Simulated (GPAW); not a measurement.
# MoW (Cmmm) in GPAW: reference runs

How does MoW come out in PBEsol? The cell is run as given and disturbed.

Everything below comes from runs of GPAW 26.7.0. Logs are shortened: lines on timing, memory, paths and dates and some standing lists are left out, and cuts for length are marked. The log counts tension as positive stress, the text compression.

## 1. The crystal as given

Symmetry: Cmmm, No. 65, orthorhombic system. The conventional cell has a = 3.159 Å, b = 4.469 Å, c = 4.487 Å, α = 90.00°, β = 90.00°, γ = 90.00°. Around W (site symmetry mmm) lie 4 W at 2.74 Å and 4 Mo at 2.74 Å. Mo (site symmetry mmm) has 4 Mo at 2.74 Å and 4 W at 2.74 Å as nearest neighbours.

The cell comes from a database or a generator and needn't be the stable form of this composition.

## 2. Single point, PBEsol

run.py

```python
from ase import Atoms
from ase.dft.bandgap import bandgap
from ase.io import write
from ase.units import Bohr, GPa
from gpaw import GPAW, PW, setup_paths
from gpaw.elf import elf_from_dft_calculation

setup_paths.insert(0, '.')

atoms = Atoms(['W', 'Mo'],
              cell=[[1.5792827, -2.23429939, 0.0],
                    [1.5792827, 2.23429939, 0.0],
                    [0.0, 0.0, 4.48659404]],
              scaled_positions=[[0.5, 0.5, 0.5],
                                [0.0, 0.0, 0.0]],
              pbc=True)

calc = GPAW(mode=PW(600),
            xc='PBEsol',
            kpts={'size': (10, 10, 6), 'gamma': True},
            occupations={'name': 'fermi-dirac', 'width': 0.05},
            nbands=27,
            convergence={'density': 1e-05, 'energy': 1e-05},
            maxiter=150,
            txt='gpaw.txt')
atoms.calc = calc
energy = atoms.get_potential_energy()
forces = atoms.get_forces()
stress = atoms.get_stress()
calc.write('gs.gpw')
write('result.traj', atoms)
print(f'Energy: {energy:.6f} eV')
print('Forces (eV/A):')
print(forces.round(4))
print('Stress (GPa):', (stress / GPa).round(3))
print('Fermi level:', round(calc.get_fermi_level(), 4), 'eV')
print(f'Gap: {bandgap(calc)[0]:.4f} eV, direct: {bandgap(calc, direct=True)[0]:.4f} eV')

# fields on the real-space grid
write('density.cube', atoms, data=calc.get_pseudo_density() * Bohr**3)
write('potential.cube', atoms, data=calc.get_electrostatic_potential())
write('elf.cube', atoms, data=elf_from_dft_calculation(calc).data)
```

Potentials or basis: PAW data sets generated in the run's folder for this functional, pw.

Run with:

```sh
$ gpaw-setup -f PBEsol Mo W
$ OMP_NUM_THREADS=1 python run.py
```

gpaw.txt:

```text
__  _  _
 | _ |_)|_||  |
 |__||  | ||/\| - 26.7.0

Input parameters:
  mode=PW(ecut=600.0),
  convergence={'density': 1e-05, 'energy': 1e-05},
  kpts=MonkhorstPack(size=(10, 10, 6), gamma=True),
  maxiter=150,
  nbands=27,
  occupations=Occupations(name='fermi-dirac', width=0.05),
  xc=XC(name='PBEsol')

Diagonalizing LCAO Hamiltonian
Converting LCAO to pw mode

           W

       Mo

Atoms  # Å, Bohr magnetons
|   | symbol |        x |        y |        z |    initial magnetic moments |
|---|--------|----------|----------|----------|-----------------------------|
| 0 |      W | 1.579283 | 0.000000 | 2.243297 | ( 0.0000,  0.0000,  0.0000) |
| 1 |     Mo | 0.000000 | 0.000000 | 0.000000 | ( 0.0000,  0.0000,  0.0000) |

Unit cell  # Å
| periodic |        x |         y |        z |  lengths |     angles |
|----------|----------|-----------|----------|----------|------------|
|      yes | 1.579283 | -2.234299 | 0.000000 | 2.736097 |  90.000000 |
|      yes | 1.579283 |  2.234299 | 0.000000 | 2.736097 |  90.000000 |
|      yes | 0.000000 |  0.000000 | 4.486594 | 4.486594 | 109.491928 |

Number of symmetries: 8
Symmetry operations  # r_c * U_cc + t_c -> r_c
|   | kind |            matrix            |
|---|------|------------------------------|
| 0 |  E   |  1, 0, 0,  0, 1, 0,  0, 0, 1 |
| 1 |  σ   |  1, 0, 0,  0, 1, 0,  0, 0,-1 |
| 2 |  σ   |  0, 1, 0,  1, 0, 0,  0, 0, 1 |
| 3 |  C2  |  0, 1, 0,  1, 0, 0,  0, 0,-1 |
| 4 |  σ   |  0,-1, 0, -1, 0, 0,  0, 0, 1 |
| 5 |  C2  |  0,-1, 0, -1, 0, 0,  0, 0,-1 |
| 6 |  C2  | -1, 0, 0,  0,-1, 0,  0, 0, 1 |
| 7 |  i   | -1, 0, 0,  0,-1, 0,  0, 0,-1 |

BZ-sampling:
  Number of BZ points: 600
  Number of IBZ points: 124

  Monkhorst-Pack size: [10, 10, 6]
  Monkhorst-Pack shift: [0.05, 0.05, 0.08333333333333333]

K-points  # in reciprocal-cell coordinates
|     |                                coordinates |     weight |
|-----|--------------------------------------------|------------|
|   0 | (  0.00000000,   0.00000000,   0.00000000) | 0.00166667 |
|   1 | (  0.00000000,   0.00000000,   0.16666667) | 0.00333333 |
|   2 | (  0.00000000,   0.00000000,   0.33333333) | 0.00333333 |
|   3 | (  0.00000000,   0.00000000,   0.50000000) | 0.00166667 |
|   4 | (  0.10000000,  -0.10000000,   0.00000000) | 0.00333333 |
|   5 | (  0.10000000,  -0.10000000,   0.16666667) | 0.00666667 |
|   6 | (  0.10000000,  -0.10000000,   0.33333333) | 0.00666667 |
|   7 | (  0.10000000,  -0.10000000,   0.50000000) | 0.00333333 |
|   8 | (  0.10000000,   0.00000000,   0.00000000) | 0.00666667 |
|   9 | (  0.10000000,   0.00000000,   0.16666667) | 0.01333333 |
| ... |                                            |            |
| 123 | (  0.50000000,   0.50000000,   0.50000000) | 0.00166667 |

Plane wave coefficients: 1075
Cutoff: 600.0 eV

Spin-components: 1 (collinear spins)
Bands:           27
Projectors:      12
Spin-degeneracy: 2
Datatype:        complex128

Parallelization:
  kpt:    1
  domain: 1
  band:   1

Density:
  Valence electrons: 28.0
  Components: 1
  Grid points: [16 16 27]
  Charge: 0.0  # |e|

Potential:
  Grid points: [16 16 27]

species:
  W:
    name:    Tungsten
    Z:       74.0
    valence: 14
    core:    60
    charge:  0.0  # [|e|]
    compensation charges:
      type: gauss
      rc: 0.40  # [Å]
      lmax: 2
    cutoffs:
      filter: 2.36  # [Å]
      core: 3.02  # [Å]
    projectors
    | kind |    occ | energy [eV] | rcut [Å] |
    |------|--------|-------------|----------|
    |   5s |  2.000 |     -78.864 |    1.344 |
    |   6s |  2.000 |      -5.730 |    1.344 |
    |   5p |  6.000 |     -43.252 |    1.355 |
    |   6p |  0.000 |      -1.338 |    1.355 |
    |   5d |  4.000 |      -4.526 |    1.228 |
    |    d |        |      22.686 |    1.228 |

    Using partial waves for W as LCAO basis

  Mo:
    name:    Molybdenum
    Z:       42.0
    valence: 14
    core:    28
    charge:  0.0  # [|e|]
    compensation charges:
      type: gauss
      rc: 0.38  # [Å]
      lmax: 2
    cutoffs:
      filter: 2.16  # [Å]
      core: 1.42  # [Å]
    projectors
    | kind |    occ | energy [eV] | rcut [Å] |
    |------|--------|-------------|----------|
    |   4s |  2.000 |     -64.262 |    1.238 |
    |   5s |  1.000 |      -4.116 |    1.238 |
    |   4p |  6.000 |     -38.461 |    1.296 |
    |   5p |  0.000 |      -1.012 |    1.296 |
    |   4d |  5.000 |      -3.770 |    1.296 |
    |    d |        |      23.442 |    1.296 |

    Using partial waves for Mo as LCAO basis

Reference energy: -548717.482408  # eV

eigensolver:
  PPCG
  Converge bands: occupied
  niter=2

density mixing:
  MSR1-Mixer
  Pratt-step length: 0.05
  Maximum mixing coefficient: 0.75
  Old densities: 10
  SVD Regularization: 0.005
  Good broyden scale: 1.0
  Trust region scale: 1.0
  Backstep threshold: 4.0
  History deletion threshold: 6.0
  Fourier metric: weight=20.0, sigma=0.015

occupation numbers:
  Fermi-Dirac:
    width: 0.0500  # eV

poisson solver:
  ecut: 4800.0  # eV

xc functional:
  name: PBEsol with 2 nearest neighbor stencil

convergence criteria:
- Maximum integral of absolute [dens]ity change: 1e-05 electrons / valence electron
- Maximum [total energy] change in last 3 cyles: 1e-05 eV / valence electron
- Maximum integral of absolute [eigenst]ate change: 4e-08 eV^2 / valence electron
maximum number of iterations: 150

SCF iterations
|iter     | |      energy | eigst |  dens |
|---------|-|-------------|-------|-------|
|iter:   1| |  -26.198679 | +0.21 |       |
|iter:   2| |  -25.646299 | -2.29 | -1.05 |
|iter:   3| |  -24.654014 | -1.75 | -1.10 |
|iter:   4| |  -24.489498 | -2.13 | -1.45 |
|iter:   5| |  -24.490291 | -4.03 | -2.05 |
|iter:   6| |  -24.491018 | -4.48 | -2.36 |
|iter:   7| |  -24.491007 | -6.28 | -3.57 |
|iter:   8| |  -24.491009c| -6.99 | -3.77 |
|iter:   9| |  -24.491008c| -8.29c| -4.35 |
|iter:  10| |  -24.491008c| -8.27c| -4.96 |
|iter:  11| |  -24.491008c| -9.24c| -5.71c|

Converged in 11 steps
Energy contributions relative to reference atoms: (reference = -548717.482408)

Energy contributions:
  Kinetic:         -11.236714
  Coulomb:           3.501903
  Zero:             -0.288393
  External:          0.000000
  Xc:              -16.462098
  Entropy:          -0.011413
  Spinorbit:         0.000000
  ----------------------------
  Free energy:     -24.496715
  Extrapolated:    -24.491008

dipole moment: (-11.848199, -0.000000, -16.829811)  # |e|*Ang

Fermi level: 13.867
Eigenvalues  # (at kpt = [0.000, 0.000, 0.000])
| band index |      eig [eV] | occ [0-2] |
|------------|---------------|-----------|
|          0 |       -60.047 |     2.000 |
|        ... |               |           |
|          6 |       -20.985 |     2.000 |
|          7 |       -20.810 |     2.000 |
|          8 |         5.270 |     2.000 |
|          9 |         8.250 |     2.000 |
|         10 |        10.403 |     2.000 |
|         11 |        12.515 |     2.000 |
|         12 |        12.522 |     2.000 |
|         13 |        12.590 |     2.000 |
|         14 |        14.909 |     0.000 |
|         15 |        15.391 |     0.000 |
|         16 |        15.548 |     0.000 |
|         17 |        16.036 |     0.000 |
|         18 |        16.712 |     0.000 |
|         19 |        19.203 |     0.000 |
|         20 |        25.053 |     0.000 |
|         21 |        25.726 |     0.000 |
|        ... |               |           |
|         26 |        36.552 |     0.000 |

No gap
No difference between direct/indirect transitions

Forces  # eV/Ang
|        x |       y |       z |
|----------|---------|---------|
| -0.00000 | 0.00000 | 0.00000 |  # W    0
| -0.00000 | 0.00000 | 0.00000 |  # Mo   1

Stress tensor  # eV/Ang^3
|        x |        y |        z |
|----------|----------|----------|
| 0.031920 | 0.000000 | 0.000000 |
| 0.000000 | 0.037784 | 0.000000 |
| 0.000000 | 0.000000 | 0.043753 |

# Writing to gs.gpw (mode='')
```

Wall time 55 s (1 thread of Arm Neoverse V2, shared host); peak memory 0.21 GiB.

What came out:

```
Free energy            : -24.4967 eV
Pressure               : -6.1 GPa
Band gap on the k mesh : none (metal or under the smearing width)
```

Levels at points of the mesh, in eV from the Fermi level:
```csv
k point,band 10,band 11,band 12,band 13,band 14,band 15,band 16,band 17,band 18,band 19
"(0.00, 0.00, 0.00)",-5.62,-3.46,-1.35,-1.35,-1.28,1.04,1.52,1.68,2.17,2.85
"(0.00, 0.00, 0.50)",-5.45,-2.53,-2.53,-1.83,-1.70,0.93,0.99,1.63,1.64,1.65
"(0.50, 0.00, 0.00)",-4.06,-3.15,-3.10,-2.07,-1.91,1.16,1.89,2.31,3.13,5.84
"(0.50, 0.00, 0.50)",-5.49,-3.51,-3.44,0.92,1.26,1.54,1.88,2.55,2.95,4.94
"(0.50, 0.50, 0.00)",-5.61,-5.53,-3.43,1.09,1.76,2.54,4.10,4.43,4.46,5.81
"(0.50, 0.50, 0.50)",-4.45,-3.54,-3.50,-0.90,-0.56,0.12,0.26,4.20,5.68,6.80
```

Spin-orbit coupling is left out, which matters for the levels of W.

(Part 1 of 2 ends here.)
